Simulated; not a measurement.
# MnAu (Pm-3m): settings compared, part 3 of 3

Earlier steps stand in the parts before.

## 4. Single point, B3LYP, collinear spin, ferromagnetic start, 15.51 Å³/atom (volume scaled by 0.94)

input.yaml

```yaml
crystal:
  lattice:
    - [3.1422752455, 0.0, 0.0]
    - [0.0, 3.1422752455, 0.0]
    - [0.0, 0.0, 3.1422752455]
  atoms:
    - { symbol: Au, position: [0.0, 0.0, 0.0] }
    - { symbol: Mn, position: [0.5, 0.5, 0.5], spin: 4.0 }
hamiltonian:
  xc: b3lyp
  pseudopotentials: { kind: paw }
magnetization:
  spin_polarized: true
kpoints:
  mp_grid: { grid: [4, 4, 4] }
scf:
  occupations: { method: fermi_dirac, width: 0.05 }
output:
  forces: true
  stress: true
  eigenvalues: true
```

Potentials or basis: built-in PAW.

Started as:

```console
$ dft run input.yaml --threads 2 --pin off --max-ram 5632MiB --backend cpu --events-out ev --progress --plain --runs-dir out
```

The program printed:

```text
Warning: output.stress: scf.convergence.dr2_threshold = 1e-7 eV (the SCF's general default) is looser than the 2e-10 eV advised for a printed stress (1e-10 eV for each atom of the cell: 2). What an SCF threshold leaves in a stress goes as its square root, and in the free energy as the threshold itself, and one threshold admits the most on a small cell: of the crystals measured, under no hybrid functional and no lock of the moments, on runs that ended without the residual-converged pass, on stresses that held no estimate of that error, the worst erred by over 100 MPa in a component at 1e-7 eV an atom and by under 5 at 1e-10. Set scf.convergence.dr2_threshold to 2e-10 eV or tighter. The threshold is an SCF's pass mark: one that does not reach it within its budget of iterations ends unconverged, or closes short of it on a stop that the run arms, and scf.convergence.dr2_threshold's page says what that costs each kind of run
Warning: output.stress: scf.exx.energy_threshold = 1e-6 eV is looser than the 2e-8 eV advised for a stress under a hybrid functional (1e-8 eV for each atom of the cell: 2). Every SCF of the exchange loop can meet its threshold on dr2 while the loop round them stops early: no threshold on dr2 bounds what that leaves in the stress. Set scf.exx.energy_threshold to 2e-8 eV or tighter. The threshold is the loop's pass mark: a loop that does not reach it within its budget of cycles ends unconverged, and scf.exx.energy_threshold's page has the law
[... 138 lines left out ...]
  k-point 1 ↑: bands = ["-91.1812", "-67.6660", "-41.5839", "-41.5581", "-41.5581", "-35.4040", "-35.3857", "-35.3857", "9.2916", "11.2438", "11.4582", "12.9558", "12.9558", "13.3203", "14.1228", "14.8500", "14.8891", "14.8891", "15.3372", "21.6609", "28.6031", "28.6031", "33.1799"]
  k-point 2 ↑: bands = ["-91.1805", "-67.6648", "-41.6040", "-41.5557", "-41.5557", "-35.4211", "-35.3856", "-35.3856", "10.8802", "11.9781", "12.5506", "13.0404", "13.0404", "13.3095", "14.0089", "14.0663", "14.0663", "14.5817", "16.0610", "16.2075", "32.5812", "32.7260", "32.7260"]
  k-point 9 ↓: bands = ["-91.0304", "-62.1857", "-41.4059", "-41.4059", "-41.4059", "-29.6366", "-29.6366", "-29.6366", "11.8713", "11.8713", "11.8713", "15.0645", "15.0645", "17.5836", "17.5836", "17.5836", "23.1873", "23.1873", "23.3401", "27.3232", "27.9077", "27.9077", "27.9077"]
```

It took 18 s on 2 threads of Intel Xeon at 2.70GHz, shared host; peak memory 0.65 GiB.

What came out:

| Item | Value |
| --- | --- |
| Free energy | -17068.8552 eV |
| Pressure | 20.4 GPa |
| Band gap on the k mesh | none (metal or under the smearing width) |
| Net moment | 4.53 μB per cell |
| Absolute moment | 4.67 μB per cell |
| Site moments | Au +0.14; Mn +4.29 μB |

Caveat: the k mesh is coarse (spacing up to 0.50 Å⁻¹), so the values aren't converged, least of all with exact exchange; the magnetic or orbital state may not be the lowest; the PAW data sets come from PBE, with cores solved anew for the run's functional, which leaves a small shift of forces and pressure; the thresholds are loose for stress.

## 5. Single point, B3LYP, collinear spin, ferromagnetic start, 15.84 Å³/atom (volume scaled by 0.96)

input.yaml: that of step 4 with these lines changed.

```diff
@@ -2,5 +2,5 @@
   lattice:
-    - [3.1422752455, 0.0, 0.0]
-    - [0.0, 3.1422752455, 0.0]
-    - [0.0, 0.0, 3.1422752455]
+    - [3.1644046735, 0.0, 0.0]
+    - [0.0, 3.1644046735, 0.0]
+    - [0.0, 0.0, 3.1644046735]
   atoms:
@@ -21 +21,5 @@
   eigenvalues: true
+  write_density: true
+  write_potential: true
+  elf: true
+  volumetric_format: npy
```

Started as:

```console
$ dft run input.yaml --threads 2 --pin off --max-ram 5632MiB --backend cpu --events-out ev --progress --plain --runs-dir out
```

Wall time 19 s (2 threads of Intel Xeon at 2.70GHz, shared host); peak memory 0.69 GiB.

It converged, with:

- Free energy: -17068.9309 eV
- Pressure: 16.4 GPa
- Band gap on the k mesh: none (metal or under the smearing width)
- Net moment: 4.53 μB per cell
- Absolute moment: 4.68 μB per cell
- Site moments: Au +0.13; Mn +4.31 μB

Caveat: the k mesh is coarse (spacing up to 0.50 Å⁻¹), so the values aren't converged, least of all with exact exchange; the magnetic or orbital state may not be the lowest; the PAW data sets come from PBE, with cores solved anew for the run's functional, which leaves a small shift of forces and pressure; the thresholds are loose for stress.

## 6. Single point, B3LYP, collinear spin, ferromagnetic start, 16.17 Å³/atom (volume scaled by 0.98)

input.yaml: that of step 5 with these lines changed.

```diff
@@ -2,5 +2,5 @@
   lattice:
-    - [3.1644046735, 0.0, 0.0]
-    - [0.0, 3.1644046735, 0.0]
-    - [0.0, 0.0, 3.1644046735]
+    - [3.1862288437, 0.0, 0.0]
+    - [0.0, 3.1862288437, 0.0]
+    - [0.0, 0.0, 3.1862288437]
   atoms:
@@ -21,5 +21 @@
   eigenvalues: true
-  write_density: true
-  write_potential: true
-  elf: true
-  volumetric_format: npy
```

Potentials or basis: built-in PAW.

Started as:

```console
$ dft run input.yaml --threads 2 --pin off --max-ram 5632MiB --backend cpu --events-out ev --progress --plain --runs-dir out
```

Wall time 20 s (2 threads of Intel Xeon at 2.70GHz, shared host); peak memory 0.69 GiB.

Results (log left out):

```
Free energy            : -17068.9908 eV
Pressure               : 12.7 GPa
Band gap on the k mesh : none (metal or under the smearing width)
Net moment             : 4.53 μB per cell
Absolute moment        : 4.69 μB per cell
Site moments           : Au +0.12; Mn +4.32 μB
```

Caveat: the k mesh is coarse (spacing up to 0.49 Å⁻¹), so the values aren't converged, least of all with exact exchange; the magnetic or orbital state may not be the lowest; the PAW data sets come from PBE, with cores solved anew for the run's functional, which leaves a small shift of forces and pressure; the thresholds are loose for stress.

## 7. Single point, B3LYP, collinear spin, ferromagnetic start, 16.50 Å³/atom

input.yaml: that of step 6 with these lines changed.

```diff
@@ -2,5 +2,5 @@
   lattice:
-    - [3.1862288437, 0.0, 0.0]
-    - [0.0, 3.1862288437, 0.0]
-    - [0.0, 0.0, 3.1862288437]
+    - [3.20775807, 0.0, 0.0]
+    - [0.0, 3.20775807, 0.0]
+    - [0.0, 0.0, 3.20775807]
   atoms:
```

Started as:

```console
$ dft run input.yaml --threads 2 --pin off --max-ram 5632MiB --backend cpu --events-out ev --progress --plain --runs-dir out
```

It took 21 s on 2 threads of Intel Xeon at 2.70GHz, shared host; peak memory 0.74 GiB.

The run converged. Its results:

```
Free energy            : -17069.0366 eV
Pressure               : 9.5 GPa
Band gap on the k mesh : none (metal or under the smearing width)
Net moment             : 4.53 μB per cell
Absolute moment        : 4.70 μB per cell
Site moments           : Au +0.11; Mn +4.34 μB
```

Caveat: the k mesh is coarse (spacing up to 0.49 Å⁻¹), so the values aren't converged, least of all with exact exchange; the magnetic or orbital state may not be the lowest; the PAW data sets come from PBE, with cores solved anew for the run's functional, which leaves a small shift of forces and pressure; the thresholds are loose for stress.

## 8. Single point, B3LYP, collinear spin, ferromagnetic start, 16.83 Å³/atom (volume scaled by 1.02)

input.yaml: that of step 7 with these lines changed.

```diff
@@ -2,5 +2,5 @@
   lattice:
-    - [3.20775807, 0.0, 0.0]
-    - [0.0, 3.20775807, 0.0]
-    - [0.0, 0.0, 3.20775807]
+    - [3.22900212, 0.0, 0.0]
+    - [0.0, 3.22900212, 0.0]
+    - [0.0, 0.0, 3.22900212]
   atoms:
@@ -21 +21,5 @@
   eigenvalues: true
+  write_density: true
+  write_potential: true
+  elf: true
+  volumetric_format: npy
```

Started as:

```console
$ dft run input.yaml --threads 2 --pin off --max-ram 5632MiB --backend cpu --events-out ev --progress --plain --runs-dir out
```

Wall time 21 s (2 threads of Intel Xeon at 2.70GHz, shared host); peak memory 0.75 GiB.

The run converged. Its results:

* Free energy: -17069.0697 eV
* Pressure: 6.6 GPa
* Band gap on the k mesh: none (metal or under the smearing width)
* Net moment: 4.53 μB per cell
* Absolute moment: 4.71 μB per cell
* Site moments: Au +0.10; Mn +4.36 μB

Caveat: the k mesh is coarse (spacing up to 0.49 Å⁻¹), so the values aren't converged, least of all with exact exchange; the magnetic or orbital state may not be the lowest; the PAW data sets come from PBE, with cores solved anew for the run's functional, which leaves a small shift of forces and pressure; the thresholds are loose for stress.

## 9. Single point, B3LYP, collinear spin, ferromagnetic start, 17.16 Å³/atom (volume scaled by 1.04)

input.yaml: that of step 8 with these lines changed.

```diff
@@ -2,5 +2,5 @@
   lattice:
-    - [3.22900212, 0.0, 0.0]
-    - [0.0, 3.22900212, 0.0]
-    - [0.0, 0.0, 3.22900212]
+    - [3.2499702538, 0.0, 0.0]
+    - [0.0, 3.2499702538, 0.0]
+    - [0.0, 0.0, 3.2499702538]
   atoms:
@@ -21,5 +21 @@
   eigenvalues: true
-  write_density: true
-  write_potential: true
-  elf: true
-  volumetric_format: npy
```

Potentials or basis: built-in PAW.

Started as:

```console
$ dft run input.yaml --threads 2 --pin off --max-ram 5632MiB --backend cpu --events-out ev --progress --plain --runs-dir out
```

Run time: 21 s. Hardware: 2 threads of Intel Xeon at 2.70GHz, shared host; peak memory 0.75 GiB.

Results (log left out):

- Free energy: -17069.0918 eV
- Pressure: 4.1 GPa
- Band gap on the k mesh: none (metal or under the smearing width)
- Net moment: 4.53 μB per cell
- Absolute moment: 4.72 μB per cell
- Site moments: Au +0.09; Mn +4.37 μB

Caveat: the k mesh is coarse (spacing up to 0.48 Å⁻¹), so the values aren't converged, least of all with exact exchange; the magnetic or orbital state may not be the lowest; the PAW data sets come from PBE, with cores solved anew for the run's functional, which leaves a small shift of forces and pressure; the thresholds are loose for stress.

## 10. Single point, B3LYP, collinear spin, ferromagnetic start, 17.49 Å³/atom (volume scaled by 1.06)

input.yaml: that of step 9 with these lines changed.

```diff
@@ -2,5 +2,5 @@
   lattice:
-    - [3.2499702538, 0.0, 0.0]
-    - [0.0, 3.2499702538, 0.0]
-    - [0.0, 0.0, 3.2499702538]
+    - [3.2706712594, 0.0, 0.0]
+    - [0.0, 3.2706712594, 0.0]
+    - [0.0, 0.0, 3.2706712594]
   atoms:
```

Started as:

```console
$ dft run input.yaml --threads 2 --pin off --max-ram 5632MiB --backend cpu --events-out ev --progress --plain --runs-dir out
```

Run time: 21 s. Hardware: 2 threads of Intel Xeon at 2.70GHz, shared host; peak memory 0.74 GiB.

Results (log left out):

```yaml
Free_energy: -17069.1038 eV
Pressure: 1.8 GPa
Band_gap_on_the_k_mesh: none (metal or under the smearing width)
Net_moment: 4.53 μB per cell
Absolute_moment: 4.73 μB per cell
Site_moments: Au +0.08; Mn +4.39 μB
```

Caveat: the k mesh is coarse (spacing up to 0.48 Å⁻¹), so the values aren't converged, least of all with exact exchange; the magnetic or orbital state may not be the lowest; the PAW data sets come from PBE, with cores solved anew for the run's functional, which leaves a small shift of forces and pressure; the thresholds are loose for stress.

## 11. Equation of state, B3LYP, collinear spin, ferromagnetic start

No new run: the results of the series are fitted here.

What came out:

```yaml
Equilibrium_volume: "17.78 Å³/atom (rough: see the caveat)"
Bulk_modulus: 106 GPa (rough)
```

Energy against volume, from the lowest point:
```tsv
volume (Å³/atom)	energy (meV/atom)
15.513	124.27
15.843	86.45
16.173	56.50
16.503	33.61
16.834	17.02
17.164	6.01
17.494	0.00
```

Caveat: the k mesh is coarse (spacing up to 0.49 Å⁻¹), so the values aren't converged, least of all with exact exchange; the potentials were made for another functional, which shifts forces and pressure; the magnetic or orbital state may not be the lowest; the minimum lies near or beyond the end of the volumes run. Spin-orbit coupling is left out, which matters for the levels of Au.

## 12. The runs side by side

```csv
task,level,spin,k mesh,cutoff (eV),points for each segment of the path,mesh quality,gap on the mesh (eV),moment (μB)
phonons,PBE,"collinear, ferromagnetic start",6 × 6 × 6,420,-,not flagged,none,4.08
band structure,r2SCAN,"non-collinear, ferromagnetic start, SOC",6 × 6 × 6,500,14,not flagged,none,4.40
equation of state,B3LYP,"collinear, ferromagnetic start",4 × 4 × 4,420,-,coarse,-,-
```

Alike in all rows: potentials or basis built-in PAW; cell as given; smearing fermi-dirac 0.05 eV.

Caveats: some runs use coarse meshes; the magnetic or orbital state may not be the lowest (some runs); the PAW data sets come from PBE, with cores solved anew for the run's functional, which leaves a small shift of forces and pressure (some runs); the potentials were made for another functional, which shifts forces and pressure (some runs); the minimum lies near or beyond the end of the volumes run (some runs).

Total energies depend on the potentials used, so only differences within one code and one set of settings carry meaning.
